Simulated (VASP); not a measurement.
# BaO: G0W0 on PBE, by k mesh and long-wave term of the screening

BaO, Fm-3m (no. 225), 2 atoms in the cell. PBE, GW; PAW potentials Ba_sv_GW, O_GW (PBE set).

| k mesh | Long-wave term of the screening | Quasiparticle gap on the mesh (eV) | Gap of the starting point on the mesh (eV) | Quasiparticle gap at the zone centre (eV) | Starting gap at the zone centre (eV) | Correction of the gap between the band edges on the mesh (eV) |
|---|---|---|---|---|---|---|
| 3 × 3 × 3 | perturbation theory (k.p) | 3.71 | 2.65 | 5.24 | 4.18 | 1.06 |
| 3 × 3 × 3 | finite differences along k (LPEAD) | 3.81 | 2.65 | 5.34 | 4.18 | 1.16 |
| 4 × 4 × 4 | perturbation theory (k.p) | 3.01 | 1.97 | 5.30 | 4.20 | 1.04 |
| 4 × 4 × 4 | finite differences along k (LPEAD) | 3.03 | 1.97 | 5.33 | 4.20 | 1.07 |
| 6 × 6 × 6 | perturbation theory (k.p) | ? | ? | ? | ? | ? |
| 6 × 6 × 6 | finite differences along k (LPEAD) | 3.03 | 1.97 | 5.31 | 4.20 | 1.05 |

What would be expected in the open row?

Answer: Quasiparticle gap on the mesh (eV): 3.02, Gap of the starting point on the mesh (eV): 1.97, Quasiparticle gap at the zone centre (eV): 5.31, Starting gap at the zone centre (eV): 4.20, Correction of the gap between the band edges on the mesh (eV): 1.05.

Limits: rows 1, 2: the gaps are those between levels on the mesh, so a band edge that lies off it isn't seen; an odd mesh misses the points of the zone boundary, where band edges often lie; rows 3, 4, 5, 6: the gaps are those between levels on the mesh, so a band edge that lies off it isn't seen.

## Input of the first row

INCAR.step1:
```
PREC = Accurate ; ENCUT = 500
ISMEAR = 0 ; SIGMA = 0.05
LASPH = True ; LREAL = False
GGA = PE ; ALGO = Normal
EDIFF = 1E-8 ; NELM = 150
LWAVE = True ; LCHARG = False
KPAR = 4
```

INCAR.step2, as INCAR.step1 but for:
```
- ALGO = Normal
- NELM = 150
+ ALGO = Exact
+ NELM = 1
+ ISTART = 1
+ NBANDS = 120
+ LOPTICS = True
```

INCAR.step3:
```
PREC = Accurate ; ENCUT = 500
ISMEAR = 0 ; SIGMA = 0.05
LASPH = True ; LREAL = False
GGA = PE ; ALGO = EVGW0
NBANDS = 120 ; NBANDSGW = 12
ENCUTGW = 130 ; NOMEGA = 50
PRECFOCK = Fast ; ISTART = 1
LWAVE = False ; LCHARG = False
NELMGW = 1 ; OMEGAMAX = 20
KPAR = 4
```

KPOINTS:
```
k-points
0
Gamma
  3 3 3
```

POSCAR:
```
BaO
1.0
    0.0000000000      2.7500000000      2.7500000000
    2.7500000000      0.0000000000      2.7500000000
    2.7500000000      2.7500000000      0.0000000000
Ba O
1 1
Direct
    0.0000000000      0.0000000000      0.0000000000
    0.5000000000      0.5000000000      0.5000000000
```

Commands (each step's output is kept before the next begins):
```
cat potpaw_PBE.64/Ba_sv_GW/POTCAR potpaw_PBE.64/O_GW/POTCAR > POTCAR
cp INCAR.step1 INCAR
mpirun -np 4 vasp_std > vasp.out
cp INCAR.step2 INCAR
mpirun -np 4 vasp_std > vasp.out
cp INCAR.step3 INCAR
mpirun -np 4 vasp_std > vasp.out
```

Changes of the last row against the first:
```
(step 2)
+ LPEAD = True
(KPOINTS)
-  3 3 3
+  6 6 6
```

VASP 6.6.1 took 11 s on 4 cores (Intel Xeon 6975P-C (Granite Rapids)), a shared host.
